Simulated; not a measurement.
# Li2CuO2 (Immm): seeking the equilibrium cell, part 2 of 3

Aim: the volume at which the pressure of Li2CuO2 (Immm) vanishes.

DFT PBE+U (U_eff = 4 eV on Cu 3d), scalar-relativistic, plane waves, PAW.

**4. The same volume, run 3**

input.yaml reads:

```yaml
crystal:
  lattice:
    - [-1.43011, 1.827235, 4.6887]
    - [1.43011, -1.827235, 4.6887]
    - [1.43011, 1.827235, -4.6887]
  atoms:
    - { symbol: Li, position: [0.7869, 0.2869, 0.5] }
    - { symbol: Li, position: [0.2131, 0.7131, 0.5] }
    - { symbol: Cu, position: [0.5, 0.0, 0.5], spin: 0.65 }
    - { symbol: O, position: [0.3577, 0.3577, 0.0] }
    - { symbol: O, position: [0.6423, 0.6423, 0.0] }
basis:
  ecutwfc: 300
  ecutrho_ratio: 4
kpoints:
  mp_grid: { grid: [8, 8, 8] }
hamiltonian:
  xc: pbe
  hubbard: { sites: [{ species: Cu, l: d, u_eff: 4.0 }] }
scf:
  occupations: { method: gaussian, width: 0.05 }
  lower_state_search: "off"
output:
  forces: true
  stress: true
  eigenvalues: true
  populations: true
magnetization:
  spin_polarized: true
relax:
  f_tol: 0.04
  max_steps: 40
  cell: { stress_tol: 0.4, fix: [volume] }
checkpoint:
  read: start.run
  write: ck
  compress: false
  write_wavefunctions: false
  write_every: 100000
```

The run starts from a saved state of the same cell, the folder start.run.

Run with:

```bash
$ dft run input.yaml --threads 2 --pin off --max-ram 5120MiB --backend cpu --events-out ev --progress --plain --runs-dir out
```

The log of the run:

```text
Warning: basis.ecutwfc = 300 eV is below the records' recommended 420 eV, and the density's cutoff is lower with it unless basis.ecutrho_ratio is high enough to keep the records' density cutoff: compare with a run at a higher cutoff
Warning: basis.ecutrho_ratio = 4 (ecutrho = 1200 eV) is below the records' recommended 1680 eV
Warning: checkpoint.read: spin seed differs: saved 5263095dab56…, current ea261de7c21f…; the loaded state replaces the seed-built initial guess (but the starting_ns of a DFT+U solve that opens without the state's occupation matrices), so the run may converge into the producing seed's basin, or, where the symmetry group that follows from this deck's starting moments and starting_ns does not hold the saved magnetisation, lose that magnetisation at its first build. Where atoms have moved since the state was saved, this difference can also decide whether moments are moved with them. A self-consistent run of this deck without the state starts from its starting moments and, under a DFT+U term, its starting_ns
Warning: RAYON_NUM_THREADS=2 ignored (pool sized by the plan → 2); use --threads N
basis.fft_grid_basis auto: the FFT boxes are laid along the combinations [[1, 0, 1], [0, 1, 1], [0, 0, 1]] of the cell's own vectors, 3.654, 2.860 and 5.231 Å long. The dense box has 24×18×30 points. Along the cell's own vectors, as sized, it would have 30×30×30, 2.08 times as many. Of the 8 symmetry operations that the crystal satisfies within crystal.symmetry.tolerance (time reversal apart; of a slab, those that keep its plane) the dense box along the cell's own vectors carries 8, and the one as laid loses 6 of those. basis.fft_grid_basis: typed keeps the cell's own vectors: state it where this run's energies or levels are differenced outside the engine with another run's, or held beside a run that keeps those vectors.
Li: projections on atomic orbitals take those of the free atom 1s2 2s1, of charge +0.00 (hamiltonian.pseudopotentials.projection_atoms); the dataset's partial waves leave at most 8.9e-11 of an orbital's norm unspanned inside its sphere
Cu: projections on atomic orbitals take those of the free atom [Ne] 3s2 3p6 3d10 4s1, of charge +0.00 (hamiltonian.pseudopotentials.projection_atoms); the dataset's partial waves leave at most 2.0e-6 of an orbital's norm unspanned inside its sphere
O: projections on atomic orbitals take those of the free atom [He] 2s2 2p4, of charge +0.00 (hamiltonian.pseudopotentials.projection_atoms); the dataset's partial waves leave at most 1.9e-8 of an orbital's norm unspanned inside its sphere
Engine: dft, x86_64-unknown-linux-gnu
Pseudopotentials: kind: paw
Pseudopotential: Li, paw, valence charge 3, recommended cutoff 420 eV (normal), Li.paw
Pseudopotential: Cu, paw, valence charge 19, recommended cutoff 420 eV (normal), Cu.paw
Pseudopotential: O, paw, valence charge 6, recommended cutoff 420 eV (normal), O.paw
Functional definition: PBE
  parameter kappa = 0.804
  parameter beta = 0.06672455060314922
  exchange = pbe_x(kappa = kappa, mu = beta*pi^2/3)
  correlation = pbe_c(beta = beta)
Crystal: 5 atoms, lattice volume = 49.009 Å³
Basis set: ecut = 300 eV, 585 PW (Γ), FFT grids on a1+a3, a2+a3, a3, exchange–correlation on 48×36×60 points (8 copies of the dense FFT grid, shifted against one another)
Bands: 24, of which v1, the nominal top of the filled ones, is band 19 counted from 1 (18 counted from 0)
Symmetry: 8 space group operations
Space group: Immm (ITA 71), of the structure as read, at distance tolerance 3.7e-5 Å
Magnetic group: BNS 71.533 (UNI 631), of the structure as read, at distance tolerance 3.7e-5 Å
k-points: 95 of 512
Non-local potential: Li, projectors of the file, l = 0: 3, l = 1: 2, l = 2: 1
Non-local potential: Cu, projectors of the file, l = 0: 3, l = 1: 2, l = 2: 3, l = 3: 1
Non-local potential: O, projectors of the file, l = 0: 2, l = 1: 2, l = 2: 1
PAW form: soft (Blöchl's): semilocal exchange-correlation on the pseudo side does not see the compensation charge
PAW one-centre angular grid: Li, 110 points (default); XC on 64 Gauss nodes
PAW one-centre angular grid: Cu, 590 points (default); XC on 64 Gauss nodes
PAW one-centre angular grid: O, 110 points (default); XC on 64 Gauss nodes
Initial density: read from a saved state, or passed on in memory by an earlier SCF of this step, an earlier step, the calling program or the single point that the run made first
Starting moments: Σ|m| = 0.65 μB on 1 of 5 sites; this step starts from the density that it was given
Initial wavefunctions: pseudopotential atomic-orbital guess
Functional: x = pbe(κ = 0.804, μ = 0.2195149727645171), c = pbe(β = 0.06672455060314922)
iter 1 solved again at ethr=3.57e-8 eV; its pass at ethr=3.10e-3 eV (dr2=1.32e-5 eV) is discarded
SCF iter   1: F=—  HF=-8169.517188 eV  |F-HF|=—  |Δ(HF+E_count)|=         —  Δρ=2.00e-6 (↑1.26e-6 ↓2.00e-6)  dr2=9.04e-10  dr2_m=6.07e-10  M=1.000 μB ∫|m|=1.091 μB  β_m=0.30  ethr=3.57e-8  ⟨swp⟩=3.0  Hψ=29441  notcnv=0
eigensolver tolerance schedule: the retry pair's looser diagonalisation over-reported the residual by 14622.42 of it (diagonalisation noise at 0.20 of the residual, at the tolerance the schedule requests for it); recorded, not acted on — ethr = c·dr2/N_el stays at c = 1.0e-1
preconditioner: auto → none  [insulator: Δε(μ)=0.600 eV  Ē_g=13.467 eV  σ=0.050 eV  W_gap=1.00  n_scr=10 (ndim 8)  ℏωp=26.5 eV  f_vac=0.106  D(μ)=0.00/eV (n_scr^D=0)  ε∞_Penn≈4.9]
SCF iter   2: F=-8169.517188 eV  HF=-8169.517188 eV  |F-HF|=9.15e-10  |Δ(HF+E_count)|=  8.79e-10  Δρ=1.19e-6 (↑9.17e-7 ↓1.19e-6)  dr2=2.74e-10  dr2_m=3.04e-10  M=1.000 μB ∫|m|=1.091 μB  ethr=2.44e-12  ⟨swp⟩=5.1  Hψ=15640  notcnv=0
SCF 1 converged in 2 iterations: F = -8169.517188 eV  dr2 = 2.74e-10
relax step   1: F+E_penalty+E_count = -8169.51718840 eV  Δ(F+E_penalty+E_count) = +0.000e0 eV  max|allowed force component| = 2.994e-1 eV/Å  Δτ_max = 0.0000 Å  P = +3.274 GPa  Ω = 49.009 Å³  fix = [volume]  reactions: volume +3.274 GPa  (2 SCF iters, dr2 threshold 1.00e-7 eV, accepted)
[... from here on, the SCF cycles and remarks between the steps are left out ...]
relax step   2: F+E_penalty+E_count = -8169.52384998 eV  Δ(F+E_penalty+E_count) = -6.662e-3 eV  max|allowed force component| = 1.644e-1 eV/Å  Δτ_max = 0.0066 Å  P = +2.796 GPa  Ω = 49.009 Å³  fix = [volume]  reactions: volume +2.796 GPa  (7 SCF iters, dr2 threshold 5.00e-7 eV, accepted)
relax step   3: F+E_penalty+E_count = -8169.52658251 eV  Δ(F+E_penalty+E_count) = -2.733e-3 eV  max|allowed force component| = 4.454e-2 eV/Å  Δτ_max = 0.0065 Å  P = +2.399 GPa  Ω = 49.009 Å³  energy of the carried Pulay correction = -4.108e-15 eV  fix = [volume]  reactions: volume +2.399 GPa  (7 SCF iters, dr2 threshold 5.00e-7 eV, accepted)
relax step   4: F+E_penalty+E_count = -8169.52702178 eV  Δ(F+E_penalty+E_count) = -4.393e-4 eV  max|allowed force component| = 2.340e-2 eV/Å  Δτ_max = 0.0068 Å  P = +2.372 GPa  Ω = 49.009 Å³  energy of the carried Pulay correction = -1.369e-15 eV  fix = [volume]  reactions: volume +2.372 GPa  (7 SCF iters, dr2 threshold 1.24e-7 eV, accepted)
relax step   5: F+E_penalty+E_count = -8169.52553157 eV  Δ(F+E_penalty+E_count) = +1.490e-3 eV  max|allowed force component| = 2.508e-2 eV/Å  Δτ_max = 0.0000 Å  P = +2.423 GPa  Ω = 49.009 Å³  fix = [volume]  reactions: volume +2.423 GPa  stress off target by 6.37e-1 GPa on what of the cell is left free  SCF on the basis re-selected at this cell (its energy is not comparable with the rows above)  (6 SCF iters)
relax step   6: F+E_penalty+E_count = -8169.52579217 eV  Δ(F+E_penalty+E_count) = -2.606e-4 eV  max|allowed force component| = 9.674e-4 eV/Å  Δτ_max = 0.0085 Å  P = +2.388 GPa  Ω = 49.009 Å³  energy of the carried Pulay correction = -2.999e-4 eV  fix = [volume]  reactions: volume +2.388 GPa  (7 SCF iters, dr2 threshold 5.00e-7 eV, accepted)
relax step   7: F+E_penalty+E_count = -8169.52702331 eV  Δ(F+E_penalty+E_count) = -1.231e-3 eV  max|allowed force component| = 8.049e-4 eV/Å  Δτ_max = 0.0000 Å  P = +2.399 GPa  Ω = 49.009 Å³  fix = [volume]  reactions: volume +2.399 GPa  stress off target by 4.04e-1 GPa on what of the cell is left free  SCF on the basis re-selected at this cell (its energy is not comparable with the rows above)  (7 SCF iters)
relax step   8: F+E_penalty+E_count = -8169.52687958 eV  Δ(F+E_penalty+E_count) = +1.437e-4 eV  max|allowed force component| = 8.036e-4 eV/Å  Δτ_max = 0.0007 Å  P = +2.397 GPa  Ω = 49.009 Å³  energy of the carried Pulay correction = -2.747e-4 eV  fix = [volume]  reactions: volume +2.397 GPa  (5 SCF iters, dr2 threshold 4.08e-7 eV, accepted)
relax step   9: F+E_penalty+E_count = -8169.53166969 eV  Δ(F+E_penalty+E_count) = -4.790e-3 eV  max|allowed force component| = 5.876e-4 eV/Å  Δτ_max = 0.0000 Å  P = +2.396 GPa  Ω = 49.009 Å³  fix = [volume]  reactions: volume +2.396 GPa  stress off target by 2.48e-1 GPa on what of the cell is left free  SCF on the basis re-selected at this cell (its energy is not comparable with the rows above)  (5 SCF iters)
basis re-selected at this cell: Δ(F+E_penalty+E_count) = -4.790e-3 eV, ΔP = -0.001 GPa vs the last step (what re-selecting the basis moved, of the pressure what is left beyond the Pulay correction that the steps carried, after the strain that the cell walked since its last selection, with what the two solves' SCF thresholds leave and, on support functions, any second-order correction that the steps lacked; it is no measure of the basis error at this ecutwfc). This SCF's stress stands 2.48e-1 GPa from its target on what of the cell is left free (relax.cell.stress_tol is 4.00e-1 GPa) and its largest allowed force component is 5.88e-4 eV/Å (relax.f_tol is 4.00e-2 eV/Å): within both
SCF converged after 5 iterations
Magnetization: 1.0000 μB (19.0000 up, 18.0000 down)
Absolute magnetization: 1.0793 μB (∫|ρ↑−ρ↓|, with the PAW one-centre terms)
Spin contamination: 0.0015 ħ² per cell (⟨S²⟩ above its minimum at these occupations)
Per-site moments (μB) at R_I (Å): [(0.004704280800758026, 0.7940881921931717), (0.004704280800757948, 0.794088192193172), (0.5805562067339283, 0.8125510531357049), (0.18933814446159097, 0.7940881921931717), (0.18933814446159092, 0.794088192193172)]
Free energy (F): -8169.531670 eV
Harris-Foulkes:  -8169.531670 eV  (|F-HF|=1.45e-9)
Internal energy: -8169.531670 eV  (E = F + TS)
E sigma→0 (E₀):  -8169.531670 eV
Fermi energy:    6.976073 eV
--- Per-component energies (eV) ---
  E_band       = -719.796719
  E_kinetic    = 700.301273
  E_local      = -6616.280590  (includes V_loc(G=0)·N_el)
  E_nonlocal   = 426.433193
  E_hartree    = 2842.876887
  E_xc         = -260.782931
  E_vxc        = -334.317088  (∫ρ·V_xc dr)
  E_hubbard    = 0.633033  (on-site DFT+U / exact-exchange correction)
  E_vhub       = -17.528950  (the Hubbard potential's part of the band-sum identity)
  E_paw        = -2027.965897  (= ΣΔE_a)
  E_vpaw       = -564.167295  (= ΣTr[D̂ρ^β])
  E_aug_tail   = 0.010410  (compensation charges beyond the density's cutoff)
  E_ewald      = -3234.757047
  E_smearing   = -0.000000  (= −TS)
  E_closure    = -0.000000  (closes the sum)
  Σ components = -8169.531670   (vs F -8169.531670, Δ=0.00e0)
--- Forces (eV/Å), atoms counted from 1 ---
  atom   1  Li    -0.00000000     0.00000000    -0.00012412
  atom   2  Li     0.00000000     0.00000000     0.00012412
  atom   3  Cu     0.00000000     0.00000000     0.00000000
  atom   4  O     -0.00000000     0.00000000    -0.00058764
  atom   5  O      0.00000000     0.00000000     0.00058764
  max |Σ_I F_I| component: 1.08e-19 eV/Å
--- Stress (GPa, compression-positive) ---
        2.519777      -0.000000       0.000000
        0.000000       2.519195      -0.000000
        0.000000      -0.000000       2.147647
  P = ⅓ Tr σ = 2.3955 GPa (23.955 kbar)
--- Band table (eV; the first three rows and the last of 190) ---
  k-point 0 ↑: bands = ["-106.1828", "-63.8148", "-63.8002", "-62.9559", "-37.3454", "-37.1986", "-11.5848", "-10.6751", "0.1895", "0.2206", "1.3977", "2.0776", "2.4537", "3.3567", "4.0035", "4.2383", "4.7213", "4.7460", "6.1347", "8.9328", "12.6275", "16.8175", "17.1027", "18.6108"]
  k-point 1 ↑: bands = ["-106.1819", "-63.8125", "-63.8024", "-62.9558", "-37.3319", "-37.2069", "-11.4855", "-10.6951", "0.2916", "0.3787", "1.4711", "2.0321", "2.2388", "3.2389", "4.0753", "4.1068", "4.3910", "4.5018", "6.1477", "9.5075", "13.3177", "15.5497", "18.1799", "18.3023"]
  k-point 2 ↑: bands = ["-106.1825", "-63.8132", "-63.8078", "-62.9562", "-37.3001", "-37.2267", "-11.2369", "-10.7425", "0.4943", "0.8477", "1.6638", "1.6741", "1.7310", "3.1666", "3.3957", "3.8107", "4.3101", "4.5156", "6.1379", "10.1972", "14.6013", "15.1757", "17.1927", "17.4239"]
  k-point 94 ↓: bands = ["-105.4001", "-62.8209", "-62.8045", "-62.6730", "-37.3363", "-37.1924", "-11.0202", "-10.6430", "0.9144", "2.0811", "2.5446", "2.8701", "2.9115", "2.9571", "3.5539", "4.1652", "4.5743", "5.5105", "8.3233", "10.2869", "12.7589", "16.6660", "17.7536", "18.6551"]
Occupation matrices written to <dir>
--- Relaxed structure (6 steps of the walk, 6 accepted, 3 SCFs on fresh bases) ---
  F+E_penalty+E_count = -8169.53166969 eV   max|allowed force component| = 5.876e-4 eV/Å   (the final SCF, on the basis selected at the relaxed cell)
  cell:  # Å, volume = 49.0091 Å³
    - [-1.4416479550844639, 1.8230964650258799, 4.661733319149773]
    - [1.4416479550844639, -1.8230964650258799, 4.661733319149773]
    - [1.4416479550844639, 1.8230964650258799, -4.661733319149773]
  atoms:
    - { symbol: Li, position: [0.7897200019133293, 0.2897200019133291, 0.5000000000000001] }
    - { symbol: Li, position: [0.21027999808667105, 0.710279998086671, 0.5000000000000001] }
    - { symbol: Cu, position: [0.5, 2.0537995013407088e-35, 0.5] }
    - { symbol: O, position: [0.35602692468908426, 0.35602692468908426, 1.0894566649835193e-88] }
    - { symbol: O, position: [0.6439730753109157, 0.6439730753109157, 4.566036075539722e-89] }
--- Löwdin populations: 5 sites ---
  site symbol       q [e]    m [muB]
     0     Li      2.2815    -0.0006
     1     Li      2.2815    -0.0006
     2     Cu     17.9674     0.5058
     3      O      7.1137     0.2443
     4      O      7.1137     0.2443
  spilling = 0.006544 (of n_electrons = 37.000000)
```

Wall time 2 min (2 threads of Intel Xeon at 2.50GHz (Skylake/Cascade Lake), shared host); peak memory 0.48 GiB.

Step by step:

```csv
step,energy from step 1 (meV/atom),largest force component (eV/Å),pressure (GPa),volume (Å³/atom)
1,0.0,0.299,3.27,9.802
2,-1.3,0.164,2.80,9.802
3,-1.9,0.045,2.40,9.802
4,-2.0,0.023,2.37,9.802
5,-1.7,0.025,2.42,9.802
6,-1.7,0.001,2.39,9.802
7,-2.0,0.001,2.40,9.802
8,-1.9,0.001,2.40,9.802
9,-2.9,0.001,2.40,9.802
```

Step 1 is the start. Steps 5, 7 repeat a cell on a basis chosen anew, so the energy can jump there without a move. Step 9 repeats the geometry before it on a plane-wave basis chosen anew for the final cell, which shifts the energy by -1.0 meV/atom. The run keeps the 8 symmetry operations that it found, so it can't reach a distortion that breaks them.

Read off: volume 9.802 Å³/atom, pressure 2.40 GPa, gap on the mesh 0.54 eV, moments in the atoms' spheres Cu 0.58; O 0.19 μB.

(Continued in part 3 of 3.)
